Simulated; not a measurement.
# InTe: elastic constants with PBE

Crystal: InTe.

```
CELL_PARAMETERS angstrom
3.88236 0.00000 0.00000
0.00000 3.88236 0.00000
0.00000 0.00000 3.88236
ATOMIC_POSITIONS crystal
Te 0.50000 0.50000 0.50000
In 0.00000 0.00000 0.00000
```

The cell comes from a database or a generator and needn't be the stable form of this composition.

```
Program             : unnamed code
Task                : elastic constants
Functional          : PBE
Potentials or basis : built-in PAW
Cutoff              : 420 eV (not typed: the program's choice for these potentials)
k mesh              : 5 × 5 × 5
Occupations         : fermi-dirac, width 0.05 eV
Spin                : no spin polarisation
Atoms under strain  : relaxed
```

```json
{
  "Pressure": "0.9 GPa",
  "Band gap on the k mesh": "none (metal or under the smearing width)",
  "Elastic constants C11, C12, C44": "-70, 96, -43 GPa",
  "Voigt bulk modulus": "41 GPa"
}
```

Levels at points of the mesh, in eV from the Fermi level:
```csv
k point,band 11,band 12,band 13,band 14,band 15,band 16,band 17,band 18
"(0.00, 0.00, 0.00)",-12.02,-3.20,-1.27,-1.27,-1.27,4.23,4.23,7.19
```

Elastic tensor in Voigt notation (GPa, in the Cartesian axes of the cell as first typed):
```
-70  96  96   0   0   0
 96 -70  96   0   0   0
 96  96 -70   0   0   0
  0   0   0 -43   0   0
  0   0   0   0 -43   0
  0   0   0   0   0 -43
```

Wall time 11 s on 2 threads of Intel(R) Xeon(R) Processor @ 2.50GHz (Skylake/Cascade Lake) (shared host), peak memory 0.38 GiB.

Caveat: the elastic tensor has a negative eigenvalue, so either the cell is unstable as it stands or the mesh is too thin. Spin-orbit coupling is left out, which matters for the levels of Te.
